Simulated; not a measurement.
input.yaml

```yaml
crystal:
  lattice:
    - [2.945322531, 0.0, 0.0]
    - [-1.4726612655, 2.5507241341, 0.0]
    - [0.0, 0.0, 2.8519584128]
  atoms:
    - { symbol: Mo, position: [0.0, 0.0, 0.0] }
    - { symbol: C, position: [0.3333333333, 0.6666666667, 0.5] }
basis:
  ecutwfc: 420
kpoints:
  mp_grid: { grid: [18, 18, 14] }
hamiltonian:
  xc: pbe
scf:
  occupations: { method: gaussian, width: 0.1 }
output:
  forces: true
  stress: true
  eigenvalues: true
relax:
  adjacent_minimum: "off"
  f_tol: 0.01
  max_steps: 30
  cell: { stress_tol: 0.1, fix: [volume] }
```

It can be run as
```bash
dft run input.yaml --threads 1 --pin off --backend cpu --events-out ev --progress --plain --runs-dir out  # memory cap (--max-ram) not shown
```

Computed with DFT PBE, scalar-relativistic, plane waves, PAW.

Abridged output:

```
Pseudopotentials: kind: paw
Pseudopotential: Mo, paw, valence charge 14, recommended cutoff 420 eV (normal)
Pseudopotential: C, paw, valence charge 4, recommended cutoff 420 eV (normal)
Functional definition: PBE
Crystal: 2 atoms, lattice volume = 21.426 Å³
Basis set: ecut = 420 eV, 405 PW (Γ), exchange–correlation on 40×40×40 points (8 copies of the dense FFT grid, shifted against one another)
Bands: 13, of which v1, the nominal top of the filled ones, is band 9 counted from 1 (8 counted from 0)
Symmetry: 12 space group operations
Space group: P-6m2 (ITA 187), of the structure as read, at distance tolerance 2.8e-5 Å
k-points: 296 of 4536 (time reversal used)
Initial density: superposition of atomic densities (neutral atoms: chi_scale 0, normalization atom), corrected by the library's trained network
Initial wavefunctions: pseudopotential atomic-orbital guess
Functional: x = pbe(κ = 0.804, μ = 0.21951497), c = pbe(β = 0.06672455)
SCF iter   1: F=—  HF=-5207.191608 eV  |F-HF|=—  |Δ(HF+E_count)|=         —  Δρ=9.50e-3  dr2=5.38e-3  ethr=1.77e-3  ⟨swp⟩=5.2  Hψ=19536  notcnv=0
SCF iter   2: F=—  HF=-5207.194096 eV  |F-HF|=—  |Δ(HF+E_count)|=   2.49e-3  Δρ=5.53e-3  dr2=1.99e-3  ethr=2.99e-5  ⟨swp⟩=1.8  Hψ=6858  notcnv=0
SCF iter   3: F=—  HF=-5207.195241 eV  |F-HF|=—  |Δ(HF+E_count)|=   1.14e-3  Δρ=3.66e-4  dr2=1.43e-5  ethr=1.11e-5  ⟨swp⟩=2.2  Hψ=5986  notcnv=0
SCF iter   4: F=—  HF=-5207.195257 eV  |F-HF|=—  |Δ(HF+E_count)|=   1.61e-5  Δρ=9.43e-5  dr2=1.30e-6  ethr=7.93e-8  ⟨swp⟩=2.0  Hψ=6513  notcnv=0
SCF iter   5: F=—  HF=-5207.195257 eV  |F-HF|=—  |Δ(HF+E_count)|=   2.20e-7  Δρ=3.21e-5  dr2=1.43e-7  ethr=7.25e-9  ⟨swp⟩=2.1  Hψ=4608  notcnv=0
SCF iter   6: F=-5207.195257 eV  HF=-5207.195257 eV  |F-HF|=7.09e-9  |Δ(HF+E_count)|=   1.85e-8  Δρ=1.08e-5  dr2=1.36e-8  ethr=5.56e-10  ⟨swp⟩=4.3  Hψ=12881  notcnv=0
SCF 1 converged in 6 iterations: F = -5207.195257 eV  dr2 = 1.36e-8
relax step   1: F+E_penalty+E_count = -5207.19525703 eV  Δ(F+E_penalty+E_count) = +0.000e0 eV  max|allowed force component| = 1.295e-16 eV/Å  Δτ_max = 0.0000 Å  P = -9.696 GPa  Ω = 21.426 Å³  fix = [volume]  reactions: volume -9.696 GPa (6 SCF iters, dr2 threshold 1.00e-7 eV, accepted)
Initial density: handed on by an earlier stage of this run
Initial wavefunctions: those handed on with the density
SCF iter   1: F=—  HF=-5207.194850 eV  |F-HF|=—  |Δ(HF+E_count)|=         —  Δρ=1.08e-3  dr2=2.81e-4  ethr=1.27e-6  ⟨swp⟩=2.2  Hψ=24213  notcnv=0
SCF iter   2: F=—  HF=-5207.194771 eV  |F-HF|=—  |Δ(HF+E_count)|=   7.92e-5  Δρ=3.97e-4  dr2=3.24e-5  ethr=1.27e-6  ⟨swp⟩=2.5  Hψ=5713  notcnv=0
SCF iter   3: F=—  HF=-5207.194778 eV  |F-HF|=—  |Δ(HF+E_count)|=   7.26e-6  Δρ=8.46e-5  dr2=9.06e-7  ethr=1.80e-7  ⟨swp⟩=2.1  Hψ=4942  notcnv=0
SCF iter   4: F=-5207.194778 eV  HF=-5207.194778 eV  |F-HF|=3.12e-9  |Δ(HF+E_count)|=   1.58e-9  Δρ=1.31e-5  dr2=1.46e-8  ethr=5.03e-9  ⟨swp⟩=2.0  Hψ=5209  notcnv=0
SCF iter   5: F=-5207.194778 eV  HF=-5207.194778 eV  |F-HF|=1.64e-11  |Δ(HF+E_count)|=   6.48e-9  Δρ=1.47e-6  dr2=1.81e-10  ethr=8.11e-11  ⟨swp⟩=2.6  Hψ=6152  notcnv=0
SCF iter   6: F=-5207.194778 eV  HF=-5207.194778 eV  |F-HF|=6.37e-12  |Δ(HF+E_count)|=  7.82e-11  Δρ=2.75e-7  dr2=4.43e-12  ethr=1.01e-12  ⟨swp⟩=1.0  Hψ=11312  notcnv=0
SCF 2 converged in 6 iterations: F = -5207.194778 eV  dr2 = 4.43e-12
relax step   2: F+E_penalty+E_count = -5207.19477836 eV  Δ(F+E_penalty+E_count) = +4.787e-4 eV  max|allowed force component| = 8.327e-17 eV/Å  Δτ_max = 0.0000 Å  P = -9.374 GPa  Ω = 21.426 Å³  energy of the carried Pulay correction = -8.637e-6 eV  fix = [volume]  (6 SCF iters, dr2 threshold 2.00e-7 eV, rejected (line search))
SCF iter   1: F=—  HF=-5207.195501 eV  |F-HF|=—  |Δ(HF+E_count)|=         —  Δρ=6.97e-4  dr2=1.18e-4  ethr=4.85e-7  ⟨swp⟩=2.1  Hψ=23994  notcnv=0
SCF iter   2: F=—  HF=-5207.195468 eV  |F-HF|=—  |Δ(HF+E_count)|=   3.31e-5  Δρ=2.56e-4  dr2=1.37e-5  ethr=4.85e-7  ⟨swp⟩=2.3  Hψ=5547  notcnv=0
SCF iter   3: F=—  HF=-5207.195480 eV  |F-HF|=—  |Δ(HF+E_count)|=   1.24e-5  Δρ=5.46e-5  dr2=3.79e-7  ethr=7.59e-8  ⟨swp⟩=2.0  Hψ=4921  notcnv=0
SCF iter   4: F=—  HF=-5207.195480 eV  |F-HF|=—  |Δ(HF+E_count)|=   5.70e-8  Δρ=8.74e-6  dr2=7.02e-9  ethr=2.11e-9  ⟨swp⟩=2.0  Hψ=5450  notcnv=0
SCF iter   5: F=—  HF=-5207.195480 eV  |F-HF|=—  |Δ(HF+E_count)|=   2.59e-9  Δρ=1.04e-6  dr2=8.30e-11  ethr=3.90e-11  ⟨swp⟩=2.5  Hψ=6101  notcnv=0
SCF iter   6: F=-5207.195480 eV  HF=-5207.195480 eV  |F-HF|=1.82e-12  |Δ(HF+E_count)|=  4.73e-11  Δρ=1.71e-7  dr2=1.90e-12  ethr=1.00e-12  ⟨swp⟩=4.0  Hψ=12467  notcnv=0
SCF 3 converged in 6 iterations: F = -5207.195480 eV  dr2 = 1.90e-12
relax step   3: F+E_penalty+E_count = -5207.19548013 eV  Δ(F+E_penalty+E_count) = -2.231e-4 eV  max|allowed force component| = 6.014e-17 eV/Å  Δτ_max = 0.0000 Å  P = -9.583 GPa  Ω = 21.426 Å³  energy of the carried Pulay correction = -3.120e-6 eV  fix = [volume]  reactions: volume -9.583 GPa (6 SCF iters, accepted)
Initial wavefunctions: pseudopotential atomic-orbital guess (no wavefunctions were taken with the density)
SCF iter   1: F=—  HF=-5207.195467 eV  |F-HF|=—  |Δ(HF+E_count)|=         —  Δρ=8.49e-6  dr2=1.83e-9  ethr=6.46e-8  ⟨swp⟩=3.3  Hψ=30615  notcnv=0
SCF iter   2: F=—  HF=-5207.195481 eV  |F-HF|=—  |Δ(HF+E_count)|=   1.41e-5  Δρ=4.24e-6  dr2=4.23e-10  ethr=1.01e-11  ⟨swp⟩=2.8  Hψ=7349  notcnv=0
SCF iter   3: F=-5207.195481 eV  HF=-5207.195481 eV  |F-HF|=2.36e-11  |Δ(HF+E_count)|=   1.80e-9  Δρ=5.62e-7  dr2=1.53e-11  ethr=2.35e-12  ⟨swp⟩=2.0  Hψ=5328  notcnv=0
SCF iter   4: F=-5207.195481 eV  HF=-5207.195481 eV  |F-HF|=0.00e0  |Δ(HF+E_count)|=  2.73e-11  Δρ=1.25e-7  dr2=1.75e-12  ethr=1.00e-12  ⟨swp⟩=1.0  Hψ=3848  notcnv=0
SCF iter   5: F=-5207.195481 eV  HF=-5207.195481 eV  |F-HF|=1.82e-12  |Δ(HF+E_count)|=  1.82e-12  Δρ=4.36e-8  dr2=1.96e-13  ethr=1.00e-12  ⟨swp⟩=1.0  Hψ=3848  notcnv=0
SCF iter   6: F=-5207.195481 eV  HF=-5207.195481 eV  |F-HF|=9.09e-13  |Δ(HF+E_count)|=  9.09e-13  Δρ=5.33e-9  dr2=5.58e-15  ethr=1.00e-12  ⟨swp⟩=1.0  Hψ=3848  notcnv=0
SCF iter   7: F=-5207.195481 eV  HF=-5207.195481 eV  |F-HF|=1.82e-12  |Δ(HF+E_count)|=  9.09e-13  Δρ=1.68e-9  dr2=3.09e-16  ethr=1.00e-12  ⟨swp⟩=1.0  Hψ=8892  notcnv=0
SCF 4 converged in 7 iterations: F = -5207.195481 eV  dr2 = 3.09e-16
SCF converged after 7 iterations
Free energy (F): -5207.195481 eV
Harris-Foulkes:  -5207.195481 eV  (|F-HF|=1.82e-12)
Internal energy: -5207.192763 eV  (E = F + TS)
E sigma→0 (E₀):  -5207.194122 eV
Entropy (-TS):   -0.002718 eV (-1.359 meV/atom)
Fermi energy:    18.414587 eV
--- Per-component energies (eV) ---
  E_band       = -47.807073
  E_kinetic    = 527.690961
  E_local      = -883.679006  (includes V_loc(G=0)·N_el)
  E_nonlocal   = 167.329064
  E_hartree    = 289.334071
  E_xc         = -231.764000
  E_vxc        = -288.949057  (∫ρ·V_xc dr)
  E_paw        = -3299.206926  (= ΣΔE_a)
  E_vpaw       = -148.867251  (= ΣTr[D̂ρ^β])
  E_aug_tail   = 0.000073  (compensation charges beyond the density's cutoff)
  E_ewald      = -1776.897002
  E_smearing   = -0.002718  (= −TS)
--- Forces (eV/Å), atoms counted from 1 ---
  atom   1  Mo     0.00000000     0.00000000     0.00000000
  atom   2  C      0.00000000     0.00000000     0.00000000
--- Stress (GPa, compression-positive) ---
       -9.575025       0.000000       0.000000
        0.000000      -9.575025       0.000000
        0.000000       0.000000      -9.598345
  P = ⅓ Tr σ = -9.5828 GPa (-95.828 kbar)
--- Band table (eV; the first three rows and the last of 296) ---
  k-point 0: bands = ["-42.6768", "-16.4364", "-16.3775", "-16.3775", "5.4037", "14.6488", "15.3409", "15.3409", "18.9495", "20.6572", "20.6572", "23.6001", "23.6001"]
  k-point 1: bands = ["-42.6731", "-16.4757", "-16.3741", "-16.3741", "5.5120", "14.6199", "15.3918", "15.3918", "18.9031", "20.3662", "20.3662", "23.7378", "23.7378"]
  k-point 2: bands = ["-42.6627", "-16.5846", "-16.3644", "-16.3644", "5.8259", "14.4594", "15.5391", "15.5391", "18.8921", "19.7180", "19.7180", "23.9110", "23.9110"]
  k-point 295: bands = ["-42.4960", "-16.9994", "-16.8266", "-16.7745", "8.0568", "11.8754", "13.5797", "17.2916", "17.8664", "21.7709", "23.3943", "24.5707", "26.8792"]
--- Relaxed structure (3 steps of the walk, 2 accepted, 1 SCFs on fresh bases) ---
  F+E_penalty+E_count = -5207.19548121 eV   max|allowed force component| = 4.626e-17 eV/Å   (the final SCF, on the basis selected at the relaxed cell)
  cell:  # Å, volume = 21.4259 Å³
    - [2.94819791, 0.0, 0.0]
    - [-1.47409895, 2.55321428, 0.0]
    - [0.0, 0.0, 2.84639808]
  atoms:
    - { symbol: Mo, position: [0.0, 0.0, 0.0] }
    - { symbol: C, position: [0.33333333, 0.66666666, 0.49999999] }
```

The relaxation met its thresholds.

The PBE fixed-volume relaxation behind this (2 atoms in its input) took 65 s on one thread (processor not recorded). The program was a development build.
